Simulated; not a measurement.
Runs of the program on InBi. Symmetry: P4/nmm, No. 129, tetragonal system. Conventional cell: a = 4.959 Å, b = 4.959 Å, c = 4.840 Å, α = 90.00°, β = 90.00°, γ = 90.00°. Bi (site symmetry 4mm) has 4 In at 3.12 Å as nearest neighbours. In (site symmetry -4m2) has 4 Bi at 3.12 Å and 4 In at 3.51 Å as nearest neighbours.

```csv
task,level,cell,k mesh,cutoff (eV),points for each segment of the path,mesh quality,gap on the mesh (eV),pressure (GPa),relaxed volume (Å³/atom)
relaxation of cell and atoms,PBEsol+D4,relaxed,6 × 6 × 6,420,-,not flagged,-,0.0,28.14
relaxation of cell and atoms,r2SCAN+rVV10,relaxed,6 × 6 × 6,500,-,not flagged,-,0.0,30.36
relaxation of cell and atoms,BLYP+D3(BJ),relaxed,6 × 6 × 6,420,-,not flagged,none,0.0,(a)
band structure,HSE03,as given,3 × 3 × 3,420,4,coarse,none,-,-
```

Alike in all rows: potentials or basis built-in PAW; no spin polarisation; smearing fermi-dirac 0.05 eV.

Question: Estimate the missing entries.

Answer: (a) 30.10.

Caveats: some runs use coarse meshes; spin-orbit coupling is left out, which moves the levels of the heavy elements; the PAW data sets come from PBE, with cores solved anew for the run's functional, which leaves a small shift of forces and pressure; the plane-wave basis is chosen anew once the cell has moved, so the energies of steps on either side of that aren't comparable (some runs); the potentials were made for another functional, which shifts forces and pressure (some runs); pairwise dispersion overbinds metals, which lowers pressure and volume (some runs).

A k mesh can miss the band edges, and the runs leave out spin-orbit coupling on Bi, In.

A gap of «none» marks a metal or a gap under the smearing width.

Not every run made on this cell is shown here.

Run times: 4 timed runs behind this (inputs of 4 atoms) took 25 s to 3.1 min of wall time each, on 2 threads of Arm Neoverse V1 or Arm Neoverse V2. Of these: BLYP+D3(BJ) cell relaxation, 25 s; PBEsol+D4 cell relaxation, 26 s; HSE03 band structure, 3.1 min. Launch command of the longest: `dft run input.yaml --threads 2 --pin off --max-ram 5632MiB --backend cpu --events-out ev --progress --plain --runs-dir out`. Each time covers all that its run computed. The hosts were shared with other jobs. The program was a development build.
